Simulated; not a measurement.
Co2Ge (P6_3/mmc): electronic heat capacity and spin susceptibility from the density of states

These are results of DFT PBEsol, scalar-relativistic, plane waves, PAW, not measurements.

Plane waves to 420 eV, a k mesh through Γ of 12×12×8 on the computed 6-atom cell and Gaussian smearing (0.10 eV); no spin polarisation.

Relaxed cell: P6_3/mmc, a = 3.947 Å, b = 3.947 Å, c = 4.932 Å, α = 90.00°, β = 90.00°, γ = 120.00°, 6 atoms in the primitive cell. Whether it is the stable form of this composition wasn't checked.

The density of states at the Fermi level is 5.554 states/eV in the cell of 6 atoms (2 formula units; both spins, tetrahedra on a 18×18×12 mesh). Averaged over bins of 0.1 eV the density runs from 5.4 to 7.4 states/eV within 0.2 eV of the Fermi level, so the figure hangs on the exact place of that level.

Task: What Sommerfeld coefficient and Pauli susceptibility does this give?

Result: Per formula unit N(E_F) = 2.777 states/eV. γ = (π²/3) k_B² N(E_F) N_A = 2.357 mJ/(mol K²) per state/eV, so γ = 6.5 mJ/(mol K²), a mole of formula units. χ_P = μ_B² N(E_F) N_A = 3.23×10⁻⁵ emu/mol per state/eV gives 9.0×10⁻⁵ emu/mol. This is the bare band result: a measured γ of the same phase is as a rule larger by a factor 1 + λ from phonons and spin fluctuations, the spin part of χ is larger by the Stoner factor, and a measured χ also holds orbital and core terms. N(E_F) at one energy is sensitive to the mesh where the density of states has sharp peaks.

A ferromagnetic start lost its moments in a first run, so spin was left out; other magnetic orders weren't tried.

A run of the PBEsol single point behind this (6 atoms in its input) took 4.1 min of wall time on one thread of Arm Neoverse N1, with a peak memory of 0.81 GiB. The command was `dft run input.yaml --threads 1 --pin off --max-ram 2560MiB --backend cpu --events-out ev --progress --plain --runs-dir out`. The host was shared with other jobs. The program was a development build.
